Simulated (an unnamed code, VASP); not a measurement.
# GaSb: VASP beside the unnamed code, part 2 of 2

One calculation is typed for both programs; each brings its own data sets. How far apart do they land? The cell is taken from a series of runs on this material, whose earlier steps may have relaxed, scaled, displaced or heated it; both programs get it as it stands.

VASP 6.6.1 and the unnamed code.

So far: The structure; the unnamed code: zone-centre phonons, LDA.

## Step 3: VASP: zone-centre phonons, LDA

Level of this step: LDA; plane waves and PAW (Ga_d, Sb) (VASP).

The same cell, functional (in two slightly different forms), mesh and smearing now go to VASP, with its own data sets.

Lines of VASP's logs that name or quote its potential files are left out.

Input file INCAR:

```
SYSTEM = GaSb
PREC = Accurate
ENCUT = 500
EDIFF = 1E-08
NELM = 120
ISMEAR = 1
SIGMA = 0.2
LREAL = .FALSE.
ALGO = Normal
GGA = PW92
NBANDS = 15
LORBIT = 11
LWAVE = .FALSE.
LCHARG = .FALSE.
ISIF = 2
IBRION = 8
LASPH = .TRUE.
GGA_COMPAT = .FALSE.
EFERMI = MIDGAP
KPAR = 2
```

Input file POSCAR:

```
GaSb
1.0
    0.0000000000      2.9033914911      3.1336771923
    2.9033914911      0.0000000000      3.1336771923
    2.9033914911      2.9033914911      0.0000000000
Ga Sb
1 1
Direct
    0.0000000000      0.0000000000      0.0000000000
    0.7500000000      0.7500000000      0.7500000000
```

Input file KPOINTS:

```
Automatic mesh
0
Gamma
12 12 12
0 0 0
```

The projector-augmented-wave data sets are Ga_d and Sb (LDA family, release 64).

Run with:

```
$ mpirun -np 2 vasp_std
```

Numbers of over 12 decimals in the logs are rounded to 6 here.

The program printed:

```text
[banner, memory and clock lines left out]
running    2 mpi-ranks, on    1 nodes
 distrk:  each k-point on    1 cores,    2 groups
 distr:  one band on    1 cores,    1 groups

 POSCAR found type information on POSCAR GaSb
 POSCAR found :  2 types and       2 ions
|                                                                             |
|               ----> ADVICE to this user running VASP <----                  |
|                                                                             |
|     You enforced a specific xc type in the INCAR file but a different       |
|     [... a line on the potential file left out ...]
|     I HOPE YOU KNOW WHAT YOU ARE DOING!                                     |
|                                                                             |

 LDA part: xc-table for (Slater(with rela. corr.)+PW92), standard interpolation
 POSCAR, INCAR and KPOINTS ok, starting setup
 FFT: planning ... GRIDC
 FFT: planning ... GRID_SOFT
 FFT: planning ... GRID
 WAVECAR not read
 entering main loop
       N       E                     dE             d eps       ncg     rms          rms(c)
DAV:   1     0.818209719243E+02    0.81821E+02   -0.85428E+03  4930   0.150E+03
DAV:   2    -0.240366196937E+01   -0.84225E+02   -0.81158E+02  5695   0.304E+02
DAV:   3    -0.863298227072E+01   -0.62293E+01   -0.62052E+01  5870   0.680E+01
DAV:   4    -0.874708235818E+01   -0.11410E+00   -0.11408E+00  6151   0.104E+01
DAV:   5    -0.874973403124E+01   -0.26517E-02   -0.26516E-02  6324   0.137E+00    0.361E+00
DAV:   6    -0.864877178421E+01    0.10096E+00   -0.80009E-02  7395   0.465E+00    0.211E+00
DAV:   7    -0.860806188299E+01    0.40710E-01   -0.60760E-02  5702   0.198E+00    0.307E-01
DAV:   8    -0.860789231984E+01    0.16956E-03   -0.51869E-03  6039   0.890E-01    0.117E-01
DAV:   9    -0.860795532845E+01   -0.63009E-04   -0.37735E-04  5915   0.170E-01    0.434E-02
DAV:  10    -0.860794621520E+01    0.91133E-05   -0.18989E-05  6229   0.369E-02    0.138E-02
DAV:  11    -0.860794838018E+01   -0.21650E-05   -0.43278E-06  5871   0.194E-02    0.580E-03
DAV:  12    -0.860794833374E+01    0.46438E-07   -0.22665E-07  6039   0.349E-03    0.160E-03
DAV:  13    -0.860794834050E+01   -0.67544E-08   -0.23006E-08  6143   0.159E-03
   1 F= -.86079483E+01 E0= -.86080981E+01  d E =0.449371E-03
 Linear response reoptimize wavefunctions to high precision
DAV:   1    -0.860794834065E+01   -0.15143E-09   -0.81023E-10  4818   0.318E-04
DAV:   2    -0.860794834064E+01    0.77307E-11   -0.11194E-10  3502   0.107E-04
 Linear response DOF=           4
 Linear response progress:
  Degree of freedom:   1/  4
       N       E                     dE             d eps       ncg     rms          rms(c)
RMM:   1    -0.168072034276E+00   -0.16807E+00    0.12628E-01 17767   0.881E+00
RMM:   2    -0.166593288135E+00    0.14787E-02   -0.28368E-02 26907   0.141E+00    0.416E-02
RMM:   3    -0.166733413632E+00   -0.14013E-03   -0.38954E-03 27716   0.468E-01    0.277E-02
RMM:   4    -0.166726061747E+00    0.73519E-05   -0.20855E-03 30670   0.230E-01    0.156E-02
RMM:   5    -0.166746152418E+00   -0.20091E-04   -0.76034E-05 29716   0.550E-02    0.521E-03
RMM:   6    -0.166751492995E+00   -0.53406E-05   -0.12106E-05 29476   0.217E-02    0.104E-03
RMM:   7    -0.166739355247E+00    0.12138E-04   -0.30684E-06 29087   0.979E-03    0.635E-04
RMM:   8    -0.166741709522E+00   -0.23543E-05   -0.67148E-07 29645   0.439E-03    0.166E-04
RMM:   9    -0.166742496788E+00   -0.78727E-06   -0.16563E-07 29726   0.200E-03    0.958E-05
RMM:  10    -0.166743118573E+00   -0.62178E-06   -0.28888E-08 29843   0.946E-04    0.266E-05
RMM:  11    -0.166743225796E+00   -0.10722E-06   -0.90457E-09 30084   0.461E-04    0.117E-05
RMM:  12    -0.166743327956E+00   -0.10216E-06   -0.29084E-09 30092   0.230E-04    0.396E-06
RMM:  13    -0.166743346475E+00   -0.18519E-07   -0.30240E-09 30000   0.117E-04    0.214E-06
RMM:  14    -0.166743369874E+00   -0.23399E-07   -0.40355E-09 29909   0.633E-05    0.886E-07
RMM:  15    -0.166743367070E+00    0.28041E-08   -0.30095E-09 27491   0.360E-05    0.272E-07
 first order change of Fermi-energy   0.88692E-06
 force on displaced ion       1 direction 1 :  -9.174  -0.000   0.000
 Linear response progress:
  Degree of freedom:   2/  4
       N       E                     dE             d eps       ncg     rms          rms(c)
RMM:   1    -0.169018413472E+00   -0.16902E+00    0.76955E-02 10438   0.846E+00
RMM:   2    -0.167187574522E+00    0.18308E-02   -0.28338E-02 15771   0.135E+00    0.417E-02
RMM:   3    -0.167270098182E+00   -0.82524E-04   -0.33153E-03 16573   0.409E-01    0.296E-02
RMM:   4    -0.167211496850E+00    0.58601E-04   -0.14019E-03 17717   0.187E-01    0.133E-02
RMM:   5    -0.167218535732E+00   -0.70389E-05   -0.62159E-05 17128   0.483E-02    0.474E-03
RMM:   6    -0.167227878533E+00   -0.93428E-05   -0.85653E-06 17348   0.191E-02    0.475E-04
RMM:   7    -0.167222886317E+00    0.49922E-05   -0.18660E-06 16892   0.818E-03    0.590E-04
RMM:   8    -0.167224241816E+00   -0.13555E-05   -0.42667E-07 17123   0.379E-03    0.114E-04
RMM:   9    -0.167225297668E+00   -0.10559E-05   -0.12389E-07 16852   0.174E-03    0.437E-05
RMM:  10    -0.167225752409E+00   -0.45474E-06   -0.30281E-08 17484   0.873E-04    0.151E-05
RMM:  11    -0.167225600278E+00    0.15213E-06   -0.72708E-09 16996   0.409E-04    0.401E-06
RMM:  12    -0.167225576138E+00    0.24140E-07   -0.50937E-09 17464   0.202E-04    0.103E-05
RMM:  13    -0.167225672849E+00   -0.96711E-07   -0.19906E-09 16511   0.106E-04    0.659E-06
RMM:  14    -0.167225614207E+00    0.58642E-07   -0.93826E-10 16230   0.581E-05    0.500E-06
RMM:  15    -0.167225622298E+00   -0.80914E-08   -0.45079E-10 16445   0.315E-05    0.397E-06
 first order change of Fermi-energy   0.66231E-04
 force on displaced ion       1 direction 3 :  -0.000  -0.000  -9.532
 Linear response progress:
  Degree of freedom:   3/  4
       N       E                     dE             d eps       ncg     rms          rms(c)
RMM:   1    -0.292715240444E-01   -0.29272E-01   -0.21122E-03 29155   0.146E+00
RMM:   2    -0.264673954626E-01    0.28041E-02   -0.39972E-03 25856   0.428E-01    0.692E-02
RMM:   3    -0.263954557963E-01    0.71940E-04   -0.24925E-04 28959   0.117E-01    0.364E-02
RMM:   4    -0.264162430315E-01   -0.20787E-04   -0.46602E-05 29065   0.481E-02    0.481E-03
RMM:   5    -0.264224422500E-01   -0.61992E-05   -0.66414E-06 30188   0.169E-02    0.297E-03
RMM:   6    -0.264157873898E-01    0.66549E-05   -0.11201E-06 29121   0.565E-03    0.103E-03
RMM:   7    -0.264146225021E-01    0.11649E-05   -0.96114E-08 29729   0.161E-03    0.351E-04
RMM:   8    -0.264139858236E-01    0.63668E-06   -0.13786E-08 28936   0.558E-04    0.773E-05
RMM:   9    -0.264139188993E-01    0.66924E-07   -0.85178E-10 29730   0.197E-04    0.111E-05
RMM:  10    -0.264139323506E-01   -0.13451E-07   -0.12332E-09 28240   0.787E-05    0.753E-06
RMM:  11    -0.264139303107E-01    0.20399E-08    0.64634E-10 28847   0.277E-05    0.243E-06
 first order change of Fermi-energy   0.23534E-04
 force on displaced ion       2 direction 1 :  -9.154   0.000  -0.000
 Linear response progress:
  Degree of freedom:   4/  4
       N       E                     dE             d eps       ncg     rms          rms(c)
RMM:   1    -0.299105453027E-01   -0.29911E-01   -0.30918E-03 16269   0.151E+00
RMM:   2    -0.265444336380E-01    0.33661E-02   -0.41405E-03 15483   0.434E-01    0.733E-02
RMM:   3    -0.265171363400E-01    0.27297E-04   -0.23411E-04 16892   0.112E-01    0.387E-02
RMM:   4    -0.265667621621E-01   -0.49626E-04   -0.46460E-05 17000   0.489E-02    0.475E-03
RMM:   5    -0.265730656160E-01   -0.63035E-05   -0.66729E-06 17614   0.165E-02    0.305E-03
RMM:   6    -0.265635088145E-01    0.95568E-05   -0.93577E-07 16969   0.551E-03    0.872E-04
RMM:   7    -0.265626734596E-01    0.83535E-06   -0.80421E-08 17602   0.161E-03    0.341E-04
RMM:   8    -0.265624581261E-01    0.21533E-06   -0.17213E-08 17204   0.558E-04    0.844E-05
RMM:   9    -0.265624454746E-01    0.12651E-07   -0.19010E-09 17385   0.205E-04    0.105E-05
RMM:  10    -0.265624428158E-01    0.26588E-08   -0.46957E-10 16916   0.738E-05    0.930E-06
 first order change of Fermi-energy   0.39091E-03
 force on displaced ion       2 direction 3 :  -0.000  -0.000  -9.517
 Linear response finished
```

Parts of OUTCAR (step 3):

```text
ion  position               nearest neighbor table
   1  0.000  0.000  0.000-   2 2.58   2 2.58   2 2.58   2 2.58
   2  0.750  0.750  0.750-   1 2.58   1 2.58   1 2.58   1 2.58

  LATTYP: Found a body centered tetragonal cell.
 ALAT       =     4.1060156236
 C/A-ratio  =     1.5263834722

 Subroutine GETGRP returns: Found  8 space group operations
 (whereof  8 operations were pure point group operations)

The static configuration has the point symmetry D_2d.

 Found    163 irreducible k-points:

   k-points           NKPTS =    163   k-points in BZ     NKDIM =    163   number of bands    NBANDS=     15

   dimension x,y,z NGX =    32 NGY =   32 NGZ =   30
   dimension x,y,z NGXF=    64 NGYF=   64 NGZF=   60

   ENCUT  =  500.0 eV  36.75 Ry    6.06 a.u.   7.79  7.79  7.49*2*pi/ulx,y,z

   NELECT =      18.0000    total number of electrons

 k-points in reciprocal lattice and weights: Automatic mesh
   0.00000000  0.00000000  0.00000000       0.001
   0.08333333  0.00000000  0.00000000       0.005
   0.16666667  0.00000000  0.00000000       0.005
   0.25000000 -0.00000000  0.00000000       0.005
   0.33333333  0.00000000  0.00000000       0.005
   0.41666667  0.00000000  0.00000000       0.005
   0.50000000 -0.00000000  0.00000000       0.002
   0.08333333  0.08333333  0.00000000       0.001
   0.16666667  0.08333333  0.00000000       0.005
[...]
-0.33333333  0.16666667  0.50000000       0.002
  -0.25000000  0.25000000  0.50000000       0.001

 average (electrostatic) potential at core
       1 -66.1768       2 -87.8895

  Total        1.4603777      1.4603777      0.0739117      0.0000000     -0.0000000     -0.0000000
  in kB       44.2874140     44.2874140      2.2414453      0.0000000     -0.0000000     -0.0000000
  external PRESSURE =      30.2720911 kB  Pullay stress =       0.0000000 kB

  energy-cutoff  :      500.00
  volume of cell :       52.83
      direct lattice vectors                 reciprocal lattice vectors
     0.000000000  2.903391491  3.133677192    -0.172212394  0.172212394  0.159556958
     2.903391491  0.000000000  3.133677192     0.172212394 -0.172212394  0.159556958
     2.903391491  2.903391491  0.000000000     0.172212394  0.172212394 -0.159556958

 POSITION                                       TOTAL-FORCE (eV/Angst)
 -----------------------------------------------------------------------------------
      0.00000      0.00000      0.00000        -0.000000     -0.000000      0.000000
      4.35509      4.35509      4.70052         0.000000      0.000000     -0.000000
 -----------------------------------------------------------------------------------
    total drift:                               -0.000003     -0.000003     -0.000005

 Eigenvectors and eigenvalues of the dynamical matrix
 ----------------------------------------------------

   1 f  =    7.246832 THz    45.533188 2PiTHz  241.728296 cm-1    29.970475 meV
             X         Y         Z           dx          dy          dz
      0.000000  0.000000  0.000000     0.000000   -0.000000   -0.797631
      4.355087  4.355087  4.700516     0.000000    0.000000    0.603146

   2 f  =    7.108672 THz    44.665103 2PiTHz  237.119772 cm-1    29.399092 meV
             X         Y         Z           dx          dy          dz
      0.000000  0.000000  0.000000     0.000000    0.797717   -0.000000
      4.355087  4.355087  4.700516     0.000000   -0.603032    0.000000

   3 f  =    7.108672 THz    44.665103 2PiTHz  237.119772 cm-1    29.399092 meV
             X         Y         Z           dx          dy          dz
      0.000000  0.000000  0.000000    -0.797717    0.000000    0.000000
      4.355087  4.355087  4.700516     0.603032    0.000000    0.000000

   4 f/i=    0.002671 THz     0.016781 2PiTHz    0.089090 cm-1     0.011046 meV
             X         Y         Z           dx          dy          dz
      0.000000  0.000000  0.000000     0.000000   -0.000000    0.603146
      4.355087  4.355087  4.700516     0.000000   -0.000000    0.797631

   5 f/i=    0.003634 THz     0.022835 2PiTHz    0.121226 cm-1     0.015030 meV
             X         Y         Z           dx          dy          dz
      0.000000  0.000000  0.000000    -0.603032    0.000000    0.000000
      4.355087  4.355087  4.700516    -0.797717    0.000000    0.000000

   6 f/i=    0.003634 THz     0.022835 2PiTHz    0.121226 cm-1     0.015030 meV
             X         Y         Z           dx          dy          dz
      0.000000  0.000000  0.000000     0.000000   -0.603032   -0.000000
      4.355087  4.355087  4.700516     0.000000   -0.797717   -0.000000

 ELASTIC MODULI CONTR FROM IONIC RELAXATION (kBar)
 Direction    XX          YY          ZZ          XY          YZ          ZX
 --------------------------------------------------------------------------------
 XX           0.0000      0.0000      0.0000      0.0000      0.0000      0.0000
 YY           0.0000      0.0000      0.0000      0.0000      0.0000      0.0000
 ZZ           0.0000      0.0000      0.0000      0.0000      0.0000      0.0000
 XY           0.0000      0.0000      0.0000   -250.1798      0.0000      0.0000
 YZ           0.0000      0.0000      0.0000      0.0000   -272.1455     -0.0000
 ZX           0.0000      0.0000      0.0000      0.0000     -0.0000   -245.7503
 --------------------------------------------------------------------------------
```

The gap is under twice the smearing width, so the edge states are partly filled and the run can't tell a small gap from a semimetal. Methfessel-Paxton smearing is not meant for a cell with a gap.

## Step 4: Comparison

Known differences besides the potentials themselves: the data sets hold 28 valence electrons in the unnamed code (on its PAW soft_1 files) and 18 in VASP; the cutoff is 420 eV in the unnamed code and 500 eV in VASP; VASP's log shows a relativistic correction to its local exchange, the unnamed code's none. Total energies have different zeros and are not compared.

Compared:

```tsv
quantity	unnamed code	VASP	difference
optical mode 1 to 2 (cm⁻¹)	235.2	237.1	-0.82 %
optical mode 3 (cm⁻¹)	239.4	241.7	-0.98 %
```

Modes are paired by rising frequency, not by their patterns, so a pair may set unlike modes beside each other; they are those without the splitting of longitudinal modes.

## Step 5: What came out

* r.m.s. difference of the optical zone-centre modes, each program's sorted by frequency (zone-centre phonons, LDA): 2.1 cm⁻¹
* difference in optical mode 3 (zone-centre phonons, LDA): -1.0 %

In words: The r.m.s. difference of the optical zone-centre modes, each program's sorted by frequency is 2.1 cm⁻¹ (zone-centre phonons, LDA). The data sets hold unlike numbers of valence electrons (28 in the unnamed code and 18 in VASP), so part of the differences may come from the potentials. Among the rows given in per cent, the largest difference of the zone-centre phonons, LDA pair is in optical mode 3, -1.0 %. Such differences can come from data sets, numerical settings and the points named under the comparisons, not from the functional's error against experiment.

[Lines on the potential files, build, host, timing and source positions are cut from VASP's logs without a mark.]

[Logs are printed without paths, hosts, clocks, repeated set-up lines and the standing remarks that a program may print on its own settings, such as how far it seeks lower states.]

[Hosts, paths, dates, database ids (printed as entryN), source tags and the programs' standing remarks are cut or masked in the printed files.]

[VASP runs that did not converge can be left out without a line of their own.]
